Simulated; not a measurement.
A run of the program is set up as follows.

Contents of input.yaml:

```yaml
crystal:
  lattice:
    - [-1.417614195, 1.972290155, 4.22046575]
    - [1.417614195, -1.972290155, 4.22046575]
    - [1.417614195, 1.972290155, -4.22046575]
  atoms:
    - { symbol: Pd, position: [0.33342373, 0.33342373, 0.0] }
    - { symbol: Pd, position: [0.66657627, 0.66657627, 0.0] }
    - { symbol: Nb, position: [0.0, 0.0, 0.0] }
hamiltonian:
  xc: pbesol
  pseudopotentials: { kind: paw }
kpoints:
  mp_grid: { grid: [10, 10, 10] }
scf:
  occupations: { method: fermi_dirac, width: 0.05 }
output:
  forces: true
  stress: true
elastic:
  mode: clamped_ion
  stencil: two_point
```

Potentials or basis: built-in PAW.

Run with:

```console
$ dft run input.yaml --threads 2 --pin off --max-ram 5632MiB --backend cpu --events-out ev --progress --plain --runs-dir out
```

(1) Estimate the Voigt bulk modulus.

(2) Estimate the band gap on the k mesh.

## Answers

(1) 191 GPa.

(2) none (metal or under the smearing width).

Caveat: the cell is more than 3 GPa from zero pressure, which shifts response properties; elastic constants of metals need much finer meshes, so these are rough; the PAW data sets come from PBE, with cores solved anew for the run's functional, which leaves a small shift of forces and pressure.

A run of the PBEsol elastic-constant calculation behind this (3 atoms in its input) took 2.2 min (wall time) on 2 threads of Arm Neoverse V1, with a peak memory of 0.66 GiB. The host was shared with other jobs. The program was a development build.
